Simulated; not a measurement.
Ba2MgGe2O7: do the settings matter for the field gradients?

This input was run with an electronic-structure code:

```yaml
crystal:
  lattice:
    - [8.40782169, 0.0, 0.0]
    - [0.0, 8.40782169, 0.0]
    - [0.0, 0.0, 5.5837568]
  atoms:
    - { symbol: Ba, position: [0.33530211, 0.83530211, 0.50857775] }
    - { symbol: Ba, position: [0.16469789, 0.33530211, 0.49142225] }
    - { symbol: Ba, position: [0.66469789, 0.16469789, 0.50857775] }
    - { symbol: Ba, position: [0.83530211, 0.66469789, 0.49142225] }
    - { symbol: Mg, position: [0.5, 0.5, 0.0] }
    - { symbol: Mg, position: [0.0, 0.0, 0.0] }
    - { symbol: Ge, position: [0.14101396, 0.64101396, 0.95813605] }
    - { symbol: Ge, position: [0.35898604, 0.14101396, 0.04186395] }
    - { symbol: Ge, position: [0.85898604, 0.35898604, 0.95813605] }
    - { symbol: Ge, position: [0.64101396, 0.85898604, 0.04186395] }
    - { symbol: O, position: [0.5, 0.0, 0.1600164] }
    - { symbol: O, position: [0.0, 0.5, 0.8399836] }
    - { symbol: O, position: [0.13852078, 0.63852078, 0.26819972] }
    - { symbol: O, position: [0.36147922, 0.13852078, 0.73180028] }
    - { symbol: O, position: [0.86147922, 0.36147922, 0.26819972] }
    - { symbol: O, position: [0.63852078, 0.86147922, 0.73180028] }
    - { symbol: O, position: [0.31698319, 0.57876574, 0.8148943] }
    - { symbol: O, position: [0.18301681, 0.07876574, 0.1851057] }
    - { symbol: O, position: [0.68301681, 0.42123426, 0.8148943] }
    - { symbol: O, position: [0.81698319, 0.92123426, 0.1851057] }
    - { symbol: O, position: [0.57876574, 0.68301681, 0.1851057] }
    - { symbol: O, position: [0.92123426, 0.18301681, 0.8148943] }
    - { symbol: O, position: [0.42123426, 0.31698319, 0.1851057] }
    - { symbol: O, position: [0.07876574, 0.81698319, 0.8148943] }
kpoints:
  mp_grid: { grid: [3, 3, 4] }
scf:
  occupations: { method: fermi_dirac, width: 0.02 }
  mixing: { preconditioner: none }
hamiltonian:
  xc: revpbe
  pseudopotentials: { kind: paw }
output:
  forces: true
  stress: true
  populations: true
  efg:
    quadrupole_moments_barn: { Ba: 0.236, Mg: 0.1994, Ge: -0.196, O: -0.02558 }
    contact_densities: true
```

```sh
dft run input.yaml --threads 1 --pin off --max-ram 2560MiB --backend cpu --events-out ev --progress --plain --runs-dir out
```

It converged. Of its output the block on the nuclei alone is shown, without the SCF iterations, energies, forces and stress (one atom of each set):

```
--- PAW observables at the nuclei: V_zz in 10²¹ V/m², potentials from the cell's mean, atoms counted from 1 ---
  atom   1  Ba V_zz =    -8.046460   η = 0.6468   by run symmetry: allowed   C_q = -45.9168 MHz
            electrostatic potential = -9622.452461 V   contact ρ = 2066431.667096 e/Å³
  atom   5  Mg V_zz =    +1.655572   η = 0.0000   by run symmetry: allowed   C_q = +7.9823 MHz
            electrostatic potential = -1104.504677 V   contact ρ = 7803.961753 e/Å³
  atom   7  Ge V_zz =    +8.697192   η = 0.5859   by run symmetry: allowed   C_q = -41.2182 MHz
            electrostatic potential = -4320.992080 V   contact ρ = 210307.222528 e/Å³
  atom  11  O  V_zz =    +9.642954   η = 0.4959   by run symmetry: allowed   C_q = -5.9644 MHz
            electrostatic potential = -622.526344 V   contact ρ = 2159.423770 e/Å³
  atom  13  O  V_zz =    +9.758654   η = 0.0125   by run symmetry: allowed   C_q = -6.0359 MHz
            electrostatic potential = -623.424810 V   contact ρ = 2160.922354 e/Å³
  atom  17  O  V_zz =    +8.917090   η = 0.0978   by run symmetry: allowed   C_q = -5.5154 MHz
            electrostatic potential = -623.387841 V   contact ρ = 2159.854136 e/Å³
```

Problem. Can these gradients be trusted, and how do they compare with a run on standard settings?

Solution. They agree with the standard run. Against the standard input the change is `scf.mixing.preconditioner`: not typed → none; `hamiltonian.xc`: pbe → revpbe. A site carries the number of its first atom; V_zz in 10²¹ V/m².

| site | atom | V_zz standard | η standard | V_zz here | η here |
| --- | --- | --- | --- | --- | --- |
| Ba | 1 | -8.07 | 0.64 | -8.05 | 0.65 |
| Mg | 5 | 1.65 | 0.00 | 1.66 | 0.00 |
| Ge | 7 | 8.63 | 0.59 | 8.70 | 0.59 |
| O11 | 11 | 9.61 | 0.49 | 9.64 | 0.50 |
| O13 | 13 | 9.71 | 0.02 | 9.76 | 0.01 |
| O17 | 17 | 8.89 | 0.10 | 8.92 | 0.10 |

The largest change of V_zz is on Ge, from 8.63 to 8.70. In per cent, |V_zz| changes by 0 on Ba, 0 on Mg, +1 on Ge, 0 on O (all sites that start above 0.5). SCF iterations: 8 and 9.

On the reference run: The largest force is 0.5 eV/Å, so the atoms aren't at the calculated equilibrium and relaxing them would move these values. Without spin–orbit coupling (the program notes it for Ba) the gradients can shift by some per cent, and by up to a factor of two, as the program warns.

Two timed runs behind this (inputs of 24 atoms) took 70 s of wall time each, on one thread of AMD EPYC 7R43 (Zen 3). The hosts were shared, and the program was a development build.
